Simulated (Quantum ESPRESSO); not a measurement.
CdO2:

```
CELL_PARAMETERS angstrom
3.47623 0.00000 0.00000
-1.73811 3.01050 0.00000
0.00000 0.00000 4.14808
ATOMIC_POSITIONS crystal
Cd 0.00000 0.00000 0.00000
O 0.33333 0.66667 0.24422
O 0.66667 0.33333 0.75578
```

The cell comes from a database or a generator and needn't be the stable form of this composition.

| Item | Value |
| --- | --- |
| Program | Quantum ESPRESSO 7.5 |
| Task | phonons |
| Functional | PBEsol |
| Dispersion | D3(BJ) |
| Potentials or basis | GBRV 1.5 PBE |
| Cutoff | 612 eV |
| Density cutoff | 4898 eV |
| k mesh | 6 × 6 × 5 |
| Occupations | gaussian, width 0.272 eV |
| Spin | no spin polarisation |
| Mixing beta | 0.5 |
| Most SCF iterations | 120 |
| SCF threshold | 6e-10 Ry |

The cell and the atoms were relaxed first, to 11.43 Å³/atom (a = 3.347 Å, b = 3.347 Å, c = 3.534 Å, α = 90.00°, β = 90.00°, γ = 120.00°), and the response was taken there.

```xyz
3
Lattice="3.3471 0.0000 0.0000 -1.6736 2.8987 0.0000 0.0000 0.0000 3.5339" Properties=species:S:1:pos:R:3 pbc="T T T"
Cd    0.0000    0.0000    0.0000
O     0.0000    1.9325    1.0170
O     1.6736    0.9662    2.5168
```

At Γ the optical frequencies are 258 258 323 387 393 393 cm⁻¹, at a pressure of 0.8 GPa.

Task: How do the modes respond when the cell is scaled evenly, at fixed shape?

Result: The highest mode has a Grüneisen parameter of 1.30. None of the listed modes softens on compression. Real pressure also changes the shape of this cell, most of all in layered crystals, so these aren't the shifts under hydrostatic load.

Frequencies at 99 % and 101 % of the volume (pressures 2.1 and -0.4 GPa), ions relaxed:
```csv
mode,99 % (cm⁻¹),101 % (cm⁻¹),Grüneisen parameter
4,266.6,249.8,3.25
5,266.6,249.8,3.25
6,327.8,318.2,1.49
7,394.2,380.5,1.77
8,398.0,387.8,1.30
9,398.0,387.8,1.30
```

Modes are matched by their order; those that don't vary smoothly over the three volumes are left out.

Caveat: the k mesh is coarse; the mesh is thin for the phonons of a metal; the potentials were made for another functional, which shifts forces and pressure; the volume moved by over 15 % at a fixed basis, so the end points are rough; pairwise dispersion overbinds metals, which lowers pressure and volume.

Time and hardware: the Quantum ESPRESSO run behind this took 18 min on one thread of Arm Neoverse V2. The host was shared with other jobs, which can slow a run.
